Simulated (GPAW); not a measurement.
Crystal: GaN.

```
Ga N
1.0
     3.18000    0.00000    0.00000
    -1.59000    2.75396    0.00000
     0.00000    0.00000    5.16600
Ga N
2 2
Direct
  0.66667 0.33333 0.50000
  0.33333 0.66667 0.00000
  0.66667 0.33333 0.87500
  0.33333 0.66667 0.37500
```

```yaml
Program: GPAW 26.7.0
Task: relaxation of cell and atoms
Functional: RPBE
Dispersion: D3
Potentials_or_basis: the program's PAW data sets (release 1.2.1) made for this functional
Cutoff: 800 eV
Basis: pw
k_mesh: 7 × 7 × 4
Occupations: fermi-dirac, width 0.05 eV
Spin: no spin polarisation
```

At the start: pressure 14.1 GPa; volume 11.31 Å³/atom.

Where does the relaxation end?

Over 6 steps the energy falls by 35.4 meV/atom and the volume is 12.09 Å³/atom (+6.9 %); space group P6_3mc (No. 186, to 0.05 Å).

The path:
```tsv
step	energy change (eV)	largest force (eV/Å)	pressure (GPa)	volume (Å³)
1	0.0000	0.1571	14.13	45.24
2	-0.0422	0.0676	11.55	45.73
3	-0.1378	0.1123	1.35	48.00
4	-0.1407	0.0771	0.22	48.29
5	-0.1414	0.0337	-0.08	48.37
6	-0.1415	0.0059	-0.07	48.36
```

Final structure:
```cif
data_structure
_symmetry_space_group_name_H-M 'P 1'
_symmetry_Int_Tables_number 1
_cell_length_a 3.2487
_cell_length_b 3.2487
_cell_length_c 5.2910
_cell_angle_alpha 90.000
_cell_angle_beta 90.000
_cell_angle_gamma 120.000
_cell_volume 48.36
loop_
_atom_site_label
_atom_site_type_symbol
_atom_site_fract_x
_atom_site_fract_y
_atom_site_fract_z
_atom_site_occupancy
Ga1 Ga 0.66667 0.33333 0.49923 1
Ga2 Ga 0.33333 0.66667 0.99923 1
N1 N 0.66667 0.33333 0.87576 1
N2 N 0.33333 0.66667 0.37575 1
```

Caveat: the data sets keep Ga 3d, Li 1s and Be 1s frozen, and some such compounds lay over 1.5 % in volume off other programs; the real-space grid changes only in steps as the cell moves.

The RPBE+D3 cell relaxation behind this (4 atoms in its input) needed 58 s of wall time on one thread of Intel Xeon 6975P-C (Granite Rapids). The host was shared, so the time is rough.
